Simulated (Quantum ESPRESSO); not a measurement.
# MnO (Fm-3m) in Quantum ESPRESSO: further runs

The runs below take MnO through single point, equation of state, with PBEsol.

Everything below comes from runs of Quantum ESPRESSO 7.5. Logs are shortened: lines on timing, memory, paths and dates and some standing lists are left out, and cuts for length are marked.

## Step 1: The crystal as given

Symmetry: Fm-3m, No. 225, cubic system. The conventional cell has a = 4.448 Å, b = 4.448 Å, c = 4.448 Å, α = 90.00°, β = 90.00°, γ = 90.00°. Mn (site symmetry m-3m) has 6 O at 2.22 Å as nearest neighbours. O (site symmetry m-3m) is surrounded by 6 Mn at 2.22 Å.

The cell is a database's computed one.

## Step 2: Single point, PBEsol, collinear spin, ferromagnetic start, 10.34 Å³/atom

Contents of pw.in:

```
&CONTROL
  calculation = 'scf'
  prefix = 'pwscf'
  outdir = './tmp'
  pseudo_dir = './pseudo'
  tstress = .true.
  disk_io = 'nowf'
/
&SYSTEM
  ibrav = 0
  nat = 2
  ntyp = 2
  ecutwfc = 45
  ecutrho = 360
  nbnd = 20
  occupations = 'smearing'
  smearing = 'fd'
  degauss = 0.00367493
  nspin = 2
  starting_magnetization(1) = 0.2667
  starting_magnetization(2) = 0
/
&ELECTRONS
  conv_thr = 4d-10
  electron_maxstep = 120
  mixing_beta = 0.3
/
ATOMIC_SPECIES
Mn    54.9380 mn_pbesol_v1.5.uspp.F.UPF
O     15.9990 o_pbesol_v1.2.uspp.F.UPF
CELL_PARAMETERS angstrom
   0.0000000000    2.1785090927    2.1785090927
   2.1785090927    0.0000000000    2.1785090927
   2.1785090927    2.1785090927    0.0000000000
ATOMIC_POSITIONS crystal
Mn     0.0000000000    0.0000000000    0.0000000000
O      0.5000000000    0.5000000000    0.5000000000
K_POINTS automatic
10 10 10 0 0 0
```

Potentials or basis: GBRV 1.5 PBEsol.

Launch:

```bash
$ OMP_NUM_THREADS=1 mpirun -n 2 pw.x -nk 2 -in pw.in > pw.out
```

pw.out:

```text
This program is part of the open-source Quantum ESPRESSO suite
     for quantum simulation of materials; please cite
         "P. Giannozzi et al., J. Phys.:Condens. Matter 21 395502 (2009);
         "P. Giannozzi et al., J. Phys.:Condens. Matter 29 465901 (2017);
         "P. Giannozzi et al., J. Chem. Phys. 152 154105 (2020);
     in publications or presentations arising from this work. More details at

     Message from routine setup:
     using ibrav=0 with symmetry is DISCOURAGED, use correct ibrav instead

     K-points division:     npool     =       2
     Subspace diagonalization in iterative solution of the eigenvalue problem:
     a serial algorithm will be used

     G-vector sticks info
     --------------------
     sticks:   dense  smooth     PW     G-vecs:    dense   smooth      PW
     Sum         847     421    139                16145     5769    1067

     Using Slab Decomposition

     bravais-lattice index     =            0
     lattice parameter (alat)  =       5.8220  a.u.
     unit-cell volume          =     139.5419 (a.u.)^3
     number of atoms/cell      =            2
     number of atomic types    =            2
     number of electrons       =        21.00
     number of Kohn-Sham states=           20
     kinetic-energy cutoff     =      45.0000  Ry
     charge density cutoff     =     360.0000  Ry
     scf convergence threshold =      4.0E-10
     mixing beta               =       0.3000
     number of iterations used =            8  plain     mixing
     Exchange-correlation= SLA  PW   PSX  PSC
                           (   1   4  10   8   0   0   0)

     celldm(1)=   5.822014  celldm(2)=   0.000000  celldm(3)=   0.000000
     celldm(4)=   0.000000  celldm(5)=   0.000000  celldm(6)=   0.000000

     crystal axes: (cart. coord. in units of alat)
               a(1) = (   0.000000   0.707107   0.707107 )
               a(2) = (   0.707107   0.000000   0.707107 )
               a(3) = (   0.707107   0.707107   0.000000 )

     reciprocal axes: (cart. coord. in units 2 pi/alat)
               b(1) = ( -0.707107  0.707107  0.707107 )
               b(2) = (  0.707107 -0.707107  0.707107 )
               b(3) = (  0.707107  0.707107 -0.707107 )

     PseudoPot. # 1 for Mn read from file:
     mn_pbesol_v1.5.uspp.F.UPF
     Pseudo is Ultrasoft + core correction, Zval = 15.0
     Generated by new atomic code, or converted to UPF format
     Using radial grid of  859 points,  6 beta functions with:
                l(1) =   0
                l(2) =   0
                l(3) =   1
                l(4) =   1
                l(5) =   2
                l(6) =   2
     Q(r) pseudized with  8 coefficients,  rinner =    0.950   0.950   0.950
                                                       0.950   0.950

     PseudoPot. # 2 for O  read from file:
     o_pbesol_v1.2.uspp.F.UPF
     Pseudo is Ultrasoft + core correction, Zval =  6.0
     Generated by new atomic code, or converted to UPF format
     Using radial grid of  737 points,  5 beta functions with:
                l(1) =   0
                l(2) =   0
                l(3) =   1
                l(4) =   1
                l(5) =   2
     Q(r) pseudized with  8 coefficients,  rinner =    0.900   0.900   0.900
                                                       0.900   0.900

     atomic species   valence    mass     pseudopotential
     Mn               15.00    54.93800     Mn( 1.00)
     O                 6.00    15.99900     O ( 1.00)

     Starting magnetic structure
     atomic species   magnetization
     Mn              0.267
     O               0.000

     48 Sym. Ops., with inversion, found

   Cartesian axes

     site n.     atom                  positions (alat units)
         1        Mn     tau(   1) = (   0.0000000   0.0000000   0.0000000  )
         2        O      tau(   2) = (   0.7071068   0.7071068   0.7071068  )

     number of k points=    47  Fermi-Dirac smearing, width (Ry)=  0.0037
                       cart. coord. in units 2pi/alat
        k(    1) = (   0.0000000   0.0000000   0.0000000), wk =   0.0010000
        k(    2) = (   0.0707107   0.0707107  -0.0707107), wk =   0.0080000
        k(    3) = (   0.1414214   0.1414214  -0.1414214), wk =   0.0080000
        k(    4) = (   0.2121320   0.2121320  -0.2121320), wk =   0.0080000
        k(    5) = (   0.2828427   0.2828427  -0.2828427), wk =   0.0080000
        k(    6) = (  -0.3535534  -0.3535534   0.3535534), wk =   0.0040000
[... 39 lines left out ...]
        k(   46) = (  -0.0707107  -0.3535534   0.6363961), wk =   0.0240000
        k(   47) = (  -0.7071068   0.2828427   0.0000000), wk =   0.0120000

     Dense  grid:    16145 G-vectors     FFT dimensions: (  36,  36,  36)

     Smooth grid:     5769 G-vectors     FFT dimensions: (  25,  25,  25)

     Check: negative core charge=   -0.000018
     Generating pointlists ...
     new r_m :   0.2917 (alat units)  1.6982 (a.u.) for type    1
[... 65 lines left out ...]
    29.4087  31.7010  33.7542  33.7542

          k = 0.2121 0.2121-0.2121 (   712 PWs)   bands (ev):
[... 155 lines left out ...]
          k = 0.0000-0.5657 0.5657 (   710 PWs)   bands (ev):

   -67.0392 -35.9626 -35.9384 -35.9212  -5.3156   6.9277   7.6370   8.5002
    10.9077  12.2856  12.4340  12.7745  13.0821  20.6167  22.3655  23.3183
    28.1093  29.7207  37.1478  40.2354

          k =-0.7071 0.0000 0.0000 (   724 PWs)   bands (ev):

   -67.0390 -35.9711 -35.9260 -35.9260  -5.3882   6.7552   9.0873   9.0873
     9.8896  12.1141  12.3949  12.3949  12.5744  19.6529  22.3249  24.8962
    28.4480  28.4480  39.3873  40.8342

          k = 0.2828 0.1414 0.0000 (   713 PWs)   bands (ev):

   -67.0463 -35.9318 -35.9091 -35.9015  -5.9137   7.2382   8.6878   8.9338
    11.0817  11.8604  12.0812  12.3162  13.5313  17.2295  25.1535  26.7133
    29.2658  30.3299  34.9869  36.4685

          k = 0.3536 0.2121-0.0707 (   714 PWs)   bands (ev):

   -67.0438 -35.9502 -35.9158 -35.9047  -5.6308   6.5725   8.1362   8.3973
    11.3367  12.0152  12.2766  12.8442  14.1290  18.3257  23.7653  25.4082
    28.1304  31.4172  35.9152  36.4720

          k =-0.2828-0.4243 0.5657 (   709 PWs)   bands (ev):

   -67.0418 -35.9657 -35.9193 -35.9084  -5.3881   6.0691   7.7490   8.0062
    11.6515  12.1018  12.4041  13.4606  14.3832  19.1200  22.6046  24.8269
    27.2340  32.7271  35.5955  36.6711

          k =-0.2121-0.3536 0.4950 (   714 PWs)   bands (ev):
[... 65 lines left out ...]
          k =-0.0707-0.3536 0.6364 (   712 PWs)   bands (ev):

   -67.0393 -35.9536 -35.9444 -35.9227  -5.2714   6.9605   7.3960   7.8447
    11.8283  11.9011  12.4123  12.6910  13.6554  21.8194  22.0616  22.9746
    26.2339  33.1027  33.5233  41.2320

          k =-0.7071 0.2828 0.0000 (   712 PWs)   bands (ev):

   -67.0390 -35.9555 -35.9415 -35.9267  -5.2796   7.1268   7.6478   7.7511
    11.5533  12.1305  12.3957  12.4624  13.4303  21.4328  22.5278  23.1172
    26.0711  31.9653  34.8021  40.9151

 ------ SPIN DOWN ----------

          k = 0.0000 0.0000 0.0000 (   725 PWs)   bands (ev):

   -62.3249 -31.2727 -31.2727 -31.2727  -5.9975  10.6084  10.6084  10.6084
    14.8294  14.8294  14.8294  15.2113  15.5509  15.5509  28.8849  32.4441
    32.4441  32.4441  37.1235  37.1235

          k = 0.0707 0.0707-0.0707 (   712 PWs)   bands (ev):

   -62.3238 -31.2831 -31.2739 -31.2739  -5.9024   9.9755  10.3922  10.3922
    14.8910  14.9609  14.9609  15.8244  15.8244  15.8381  28.3036  32.1495
    32.1495  32.4911  35.9498  35.9498

          k = 0.1414 0.1414-0.1414 (   718 PWs)   bands (ev):

   -62.3210 -31.3106 -31.2770 -31.2770  -5.6439   8.7177   9.9121   9.9121
    15.0602  15.2904  15.2904  16.4907  16.4907  17.1151  26.7975  31.0077
    31.0077  33.0003  35.4499  35.4499

          k = 0.2121 0.2121-0.2121 (   712 PWs)   bands (ev):
[... 155 lines left out ...]
          k = 0.0000-0.5657 0.5657 (   710 PWs)   bands (ev):

   -62.3102 -31.3575 -31.3274 -31.3050  -4.8815   7.5824   8.4670   9.3161
    14.0857  16.5233  16.5533  16.6878  16.8672  22.4148  23.4151  25.0338
    29.5457  31.2399  38.0296  41.5761

          k =-0.7071 0.0000 0.0000 (   724 PWs)   bands (ev):

   -62.3101 -31.3683 -31.3112 -31.3112  -4.9489   7.3491   9.5705   9.5705
    13.0649  16.2101  16.5305  16.7045  16.7045  21.5681  23.2363  26.9307
    29.8476  29.8476  40.8205  41.8349

          k = 0.2828 0.1414 0.0000 (   713 PWs)   bands (ev):

   -62.3188 -31.3199 -31.2901 -31.2805  -5.4666   8.1291   9.6900   9.7863
    14.5825  15.7235  15.8631  15.9517  16.7192  18.6693  26.6897  28.3735
    30.9637  31.7726  36.1577  38.0915

          k = 0.3536 0.2121-0.0707 (   714 PWs)   bands (ev):

   -62.3158 -31.3433 -31.2984 -31.2843  -5.1931   7.4498   9.2015   9.3738
    14.8532  15.9815  16.1847  16.4115  17.4156  19.6488  25.3575  27.0119
    29.6976  32.8377  37.2129  37.9281

          k =-0.2828-0.4243 0.5657 (   709 PWs)   bands (ev):

   -62.3134 -31.3631 -31.3027 -31.2888  -4.9594   6.9391   8.7969   9.0994
    15.3090  16.2007  16.2573  16.9700  17.8013  20.4015  24.1732  26.3603
    28.6875  34.0947  36.9536  38.0023

          k =-0.2121-0.3536 0.4950 (   714 PWs)   bands (ev):
[... 65 lines left out ...]
          k =-0.0707-0.3536 0.6364 (   712 PWs)   bands (ev):

   -62.3104 -31.3465 -31.3344 -31.3072  -4.8411   7.7589   8.1759   8.7905
    15.4483  15.4929  16.5957  16.6551  17.3586  23.4401  23.5117  24.4149
    27.7245  34.3494  34.7898  42.1788

          k =-0.7071 0.2828 0.0000 (   712 PWs)   bands (ev):

   -62.3101 -31.3485 -31.3308 -31.3126  -4.8476   7.8272   8.4238   8.6751
    14.8514  15.9112  16.4735  16.7061  17.1962  23.1969  23.7499  24.6628
    27.5758  33.3200  35.9328  42.2874

     the Fermi energy is    14.3638 ev

!    total energy              =    -243.33432900 Ry
     estimated scf accuracy    <          2.1E-10 Ry
     smearing contrib. (-TS)   =      -0.00075136 Ry
     internal energy E=F+TS    =    -243.33357765 Ry

     The total energy is F=E-TS. E is the sum of the following terms:
     one-electron contribution =    -104.07837022 Ry
     hartree contribution      =      63.65427073 Ry
     xc contribution           =     -33.74825938 Ry
     ewald contribution        =    -169.16121879 Ry

     total magnetization       =     4.56 Bohr mag/cell
     absolute magnetization    =     4.56 Bohr mag/cell

     convergence has been achieved in  11 iterations

     Computing stress (Cartesian axis) and pressure

     negative rho (up, down):  0.000E+00 2.318E-04
          total   stress  (Ry/bohr**3)                   (kbar)     P=      -15.18
  -0.00010316  -0.00000000  -0.00000000          -15.18       -0.00       -0.00
  -0.00000000  -0.00010316  -0.00000000           -0.00      -15.18       -0.00
  -0.00000000  -0.00000000  -0.00010316           -0.00       -0.00      -15.18

=------------------------------------------------------------------------------=
   JOB DONE.
=------------------------------------------------------------------------------=
```

Run time: 6.9 s. Hardware: 2 MPI ranks of Intel Xeon 6975P-C (Granite Rapids), shared host; peak memory 0.18 GiB.

Results:

```yaml
Free_energy: -3310.7322 eV
Pressure: -1.5 GPa
Band_gap_on_the_k_mesh: none (metal or under the smearing width)
Net_moment: 4.56 μB per cell
Absolute_moment: 4.56 μB per cell
Site_moments: Mn +3.86; O +0.21 μB
Valence_electrons_inside_the_program's_atomic_spheres: Mn 12.53; O 5.86
```

Caveat: a cell with one magnetic atom can't hold antiferromagnetic order, which such compounds often take; semilocal functionals often make such compounds metallic where correlation or magnetic order opens a gap, which also shifts bond lengths.

## Step 3: Single point, PBEsol, collinear spin, ferromagnetic start, 10.56 Å³/atom

pw.in: that of step 2 with these lines changed.

```diff
@@ -31,5 +31,5 @@
 CELL_PARAMETERS angstrom
-   0.0000000000    2.1785090927    2.1785090927
-   2.1785090927    0.0000000000    2.1785090927
-   2.1785090927    2.1785090927    0.0000000000
+   0.0000000000    2.1938512115    2.1938512115
+   2.1938512115    0.0000000000    2.1938512115
+   2.1938512115    2.1938512115    0.0000000000
 ATOMIC_POSITIONS crystal
```

Potentials or basis: GBRV 1.5 PBEsol.

Launch:

```bash
$ OMP_NUM_THREADS=1 mpirun -n 2 pw.x -nk 2 -in pw.in > pw.out
```

Run time: 7.5 s. Hardware: 2 MPI ranks of Intel Xeon 6975P-C (Granite Rapids), shared host; peak memory 0.18 GiB.

It converged, with:

```yaml
Free_energy: -3310.7261 eV
Pressure: -3.6 GPa
Band_gap_on_the_k_mesh: none (metal or under the smearing width)
Net_moment: 4.63 μB per cell
Absolute_moment: 4.63 μB per cell
Site_moments: Mn +3.92; O +0.22 μB
Valence_electrons_inside_the_program's_atomic_spheres: Mn 12.55; O 5.88
```

Caveat: a cell with one magnetic atom can't hold antiferromagnetic order, which such compounds often take; semilocal functionals often make such compounds metallic where correlation or magnetic order opens a gap, which also shifts bond lengths.

## Step 4: Single point, PBEsol, collinear spin, ferromagnetic start, 10.78 Å³/atom

pw.in: that of step 3 with these lines changed.

```diff
@@ -31,5 +31,5 @@
 CELL_PARAMETERS angstrom
-   0.0000000000    2.1938512115    2.1938512115
-   2.1938512115    0.0000000000    2.1938512115
-   2.1938512115    2.1938512115    0.0000000000
+   0.0000000000    2.2089816980    2.2089816980
+   2.2089816980    0.0000000000    2.2089816980
+   2.2089816980    2.2089816980    0.0000000000
 ATOMIC_POSITIONS crystal
```

Launch:

```bash
$ OMP_NUM_THREADS=1 mpirun -n 2 pw.x -nk 2 -in pw.in > pw.out
```

It took 7.7 s on 2 MPI ranks of Intel Xeon 6975P-C (Granite Rapids), shared host; peak memory 0.18 GiB.

The run converged. Its results:

```yaml
Free_energy: -3310.7147 eV
Pressure: -5.1 GPa
Band_gap_on_the_k_mesh: none (metal or under the smearing width)
Net_moment: 4.72 μB per cell
Absolute_moment: 4.72 μB per cell
Site_moments: Mn +3.99; O +0.23 μB
Valence_electrons_inside_the_program's_atomic_spheres: Mn 12.57; O 5.90
```

Caveat: a cell with one magnetic atom can't hold antiferromagnetic order, which such compounds often take; semilocal functionals often make such compounds metallic where correlation or magnetic order opens a gap, which also shifts bond lengths.

## Step 5: Single point, PBEsol, collinear spin, ferromagnetic start, 11.00 Å³/atom

pw.in: that of step 4 with these lines changed.

```diff
@@ -31,5 +31,5 @@
 CELL_PARAMETERS angstrom
-   0.0000000000    2.2089816980    2.2089816980
-   2.2089816980    0.0000000000    2.2089816980
-   2.2089816980    2.2089816980    0.0000000000
+   0.0000000000    2.2239077028    2.2239077028
+   2.2239077028    0.0000000000    2.2239077028
+   2.2239077028    2.2239077028    0.0000000000
 ATOMIC_POSITIONS crystal
```

Launch:

```bash
$ OMP_NUM_THREADS=1 mpirun -n 2 pw.x -nk 2 -in pw.in > pw.out
```

Wall time 7.2 s (2 MPI ranks of Intel Xeon 6975P-C (Granite Rapids), shared host); peak memory 0.18 GiB.

It converged, with:

* Free energy: -3310.6994 eV
* Pressure: -6.9 GPa
* Band gap on the k mesh: none (metal or under the smearing width)
* Net moment: 4.78 μB per cell
* Absolute moment: 4.78 μB per cell
* Site moments: Mn +4.05; O +0.23 μB
* Valence electrons inside the program's atomic spheres: Mn 12.59; O 5.91

Caveat: a cell with one magnetic atom can't hold antiferromagnetic order, which such compounds often take; semilocal functionals often make such compounds metallic where correlation or magnetic order opens a gap, which also shifts bond lengths.

## Step 6: Single point, PBEsol, collinear spin, ferromagnetic start, 11.22 Å³/atom

pw.in: that of step 5 with these lines changed.

```diff
@@ -31,5 +31,5 @@
 CELL_PARAMETERS angstrom
-   0.0000000000    2.2239077028    2.2239077028
-   2.2239077028    0.0000000000    2.2239077028
-   2.2239077028    2.2239077028    0.0000000000
+   0.0000000000    2.2386359976    2.2386359976
+   2.2386359976    0.0000000000    2.2386359976
+   2.2386359976    2.2386359976    0.0000000000
 ATOMIC_POSITIONS crystal
```

Potentials or basis: GBRV 1.5 PBEsol.

Launch:

```bash
$ OMP_NUM_THREADS=1 mpirun -n 2 pw.x -nk 2 -in pw.in > pw.out
```

Wall time 8.2 s (2 MPI ranks of Intel Xeon 6975P-C (Granite Rapids), shared host); peak memory 0.18 GiB.

The run converged. Its results:

```yaml
Free_energy: -3310.6782 eV
Pressure: -9.2 GPa
Band_gap_on_the_k_mesh: none (metal or under the smearing width)
Net_moment: 4.81 μB per cell
Absolute_moment: 4.81 μB per cell
Site_moments: Mn +4.08; O +0.23 μB
Valence_electrons_inside_the_program's_atomic_spheres: Mn 12.61; O 5.93
```

Caveat: a cell with one magnetic atom can't hold antiferromagnetic order, which such compounds often take; semilocal functionals often make such compounds metallic where correlation or magnetic order opens a gap, which also shifts bond lengths.

## Step 7: Single point, PBEsol, collinear spin, ferromagnetic start, 11.44 Å³/atom

pw.in: that of step 6 with these lines changed.

```diff
@@ -31,5 +31,5 @@
 CELL_PARAMETERS angstrom
-   0.0000000000    2.2386359976    2.2386359976
-   2.2386359976    0.0000000000    2.2386359976
-   2.2386359976    2.2386359976    0.0000000000
+   0.0000000000    2.2531730023    2.2531730023
+   2.2531730023    0.0000000000    2.2531730023
+   2.2531730023    2.2531730023    0.0000000000
 ATOMIC_POSITIONS crystal
```

Launch:

```bash
$ OMP_NUM_THREADS=1 mpirun -n 2 pw.x -nk 2 -in pw.in > pw.out
```

Run time: 8.3 s. Hardware: 2 MPI ranks of Intel Xeon 6975P-C (Granite Rapids), shared host; peak memory 0.2 GiB.

It converged, with:

```
Free energy                                           : -3310.6511 eV
Pressure                                              : -11.1 GPa
Band gap on the k mesh                                : none (metal or under the smearing width)
Net moment                                            : 4.84 μB per cell
Absolute moment                                       : 4.84 μB per cell
Site moments                                          : Mn +4.11; O +0.23 μB
Valence electrons inside the program's atomic spheres : Mn 12.63; O 5.95
```

Caveat: a cell with one magnetic atom can't hold antiferromagnetic order, which such compounds often take; semilocal functionals often make such compounds metallic where correlation or magnetic order opens a gap, which also shifts bond lengths.

## Step 8: Single point, PBEsol, collinear spin, ferromagnetic start, 11.66 Å³/atom

pw.in: that of step 7 with these lines changed.

```diff
@@ -31,5 +31,5 @@
 CELL_PARAMETERS angstrom
-   0.0000000000    2.2531730023    2.2531730023
-   2.2531730023    0.0000000000    2.2531730023
-   2.2531730023    2.2531730023    0.0000000000
+   0.0000000000    2.2675248097    2.2675248097
+   2.2675248097    0.0000000000    2.2675248097
+   2.2675248097    2.2675248097    0.0000000000
 ATOMIC_POSITIONS crystal
```

Launch:

```bash
$ OMP_NUM_THREADS=1 mpirun -n 2 pw.x -nk 2 -in pw.in > pw.out
```

It took 8.5 s on 2 MPI ranks of Intel Xeon 6975P-C (Granite Rapids), shared host; peak memory 0.2 GiB.

The run converged. Its results:

```yaml
Free_energy: -3310.6195 eV
Pressure: -12.5 GPa
Band_gap_on_the_k_mesh: none (metal or under the smearing width)
Net_moment: 4.88 μB per cell
Absolute_moment: 4.88 μB per cell
Site_moments: Mn +4.15; O +0.23 μB
Valence_electrons_inside_the_program's_atomic_spheres: Mn 12.65; O 5.96
```

Caveat: a cell with one magnetic atom can't hold antiferromagnetic order, which such compounds often take; semilocal functionals often make such compounds metallic where correlation or magnetic order opens a gap, which also shifts bond lengths.

## Step 9: Equation of state, PBEsol, collinear spin, ferromagnetic start

Potentials or basis: GBRV 1.5 PBEsol.

This step only gathers the single runs of the series.

What came out:

| Quantity | Value |
| --- | --- |
| Equilibrium volume | 10.10 Å³/atom (rough: see the caveat) |
| Bulk modulus | 58 GPa (rough) |

Energy against volume, from the lowest point:
| volume (Å³/atom) | energy (meV/atom) |
| --- | --- |
| 10.339 | 0.00 |
| 10.559 | 3.05 |
| 10.779 | 8.74 |
| 10.999 | 16.39 |
| 11.219 | 26.99 |
| 11.439 | 40.56 |
| 11.659 | 56.36 |

Caveat: the fit is doubtful: noisy points or a state that changes with volume; the minimum lies near or beyond the end of the volumes run.
